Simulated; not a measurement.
**A vibration from a frozen displacement in Al3Ni2**

The calculation used an electronic-structure code, DFT r2SCAN, scalar-relativistic, plane waves, PAW. The runs took a 500 eV cutoff, a Γ-centred 12×12×10 mesh and Gaussian smearing (0.15 eV). No spin polarisation. A magnetic state may lie lower. Energies are free energies at this smearing, counted from the undisturbed cell; pressure is positive in compression.

The undisturbed cell (relaxed at this level):

```
Al Ni
1.0
     4.00672    0.00000    0.00000
    -2.00336    3.46992    0.00000
     0.00000    0.00000    4.86153
Al Ni
3 2
Direct
  0.00000 0.00000 0.00000
  0.33333 0.66667 0.64844
  0.66667 0.33333 0.35156
  0.33333 0.66667 0.14621
  0.66667 0.33333 0.85379
```

Atom 2 (Al) is moved by x along the Cartesian unit vector (0.000, 0.000, 1.000); the cell and all other atoms stay fixed. The cell's volume is 67.59 Å³; the moved atoms weigh 26.982 u together and the others 171.350 u.

| x (Å) | ΔE (meV/cell) | total force on the moved atoms along the move (eV/Å) | pressure (GPa) |
| --- | --- | --- | --- |
| -0.1000 | 57.68 | 1.1683 | 0.0037 |
| -0.0600 | 20.49 | 0.6931 | -0.0845 |
| 0.0000 | 0.00 | -0.0094 | 0.0110 |
| 0.0800 | 38.43 | -0.9563 | 0.5611 |

**Question.** What frequency belongs to this motion?

**Answer.** The force constant is k = −dF/dx = 11.763 eV/Å², from the parabola through x = -0.0600, 0 and 0.0800. In every cell the moved atoms swing against the rest, so the mass is μ = m₁m₂/(m₁ + m₂) = 23.311 u, and ν̃ = 521.5 cm⁻¹ × √(|k|/μ) = 370 cm⁻¹. The pattern needn't be a normal mode: ν̃² is then a weighted mean of the squared nonzero frequencies at the zone centre of this cell, so it lies between the lowest and the highest of them.

**Question.** How far does the harmonic law reach?

**Answer.** At x = -0.100 Å, kx²/2 = 58.82 meV against the computed 57.68 meV (-1.9 %): the well is still close to harmonic there.

In a metal these slopes depend on the k mesh and the smearing.

The stiff restoring force reflects the short Al-Ni contacts along c: the displaced Al sits almost midway between two Ni atoms in its column, so the move compresses one contact as it stretches the other. Their odd anharmonic terms largely cancel, which probably explains why the force stays so nearly linear. Most of the -1.9 % energy difference comes from the small residual force at x = 0, not from softening of the well.

The pressure is far less symmetric. Al3Ni2 is a vacancy-ordered derivative of the CsCl structure, and positive x carries this Al away from the empty Ni-type layer into the more densely filled region, where the cell pushes outward. Moving one Al of a symmetry-related pair mixes even and odd patterns. The even part couples linearly to strain, while the additional upward curvature of the pressure implies a force constant that rises on compression. The 370 cm⁻¹ therefore measures local Al-Ni stiffness and shouldn't be assigned to a single Raman or infrared line.

Time and hardware: 4 of the runs behind this (r2SCAN single point; inputs of 5 atoms) took 87 s to 2.4 min of wall time each, on one thread of Intel Xeon at 2.5 GHz (Skylake/Cascade Lake). Launch command: `dft run input.yaml --threads 1 --pin off --max-ram 2560MiB --backend cpu --events-out ev --progress --plain --runs-dir out`. The hosts were shared with other jobs. The program was a development build.
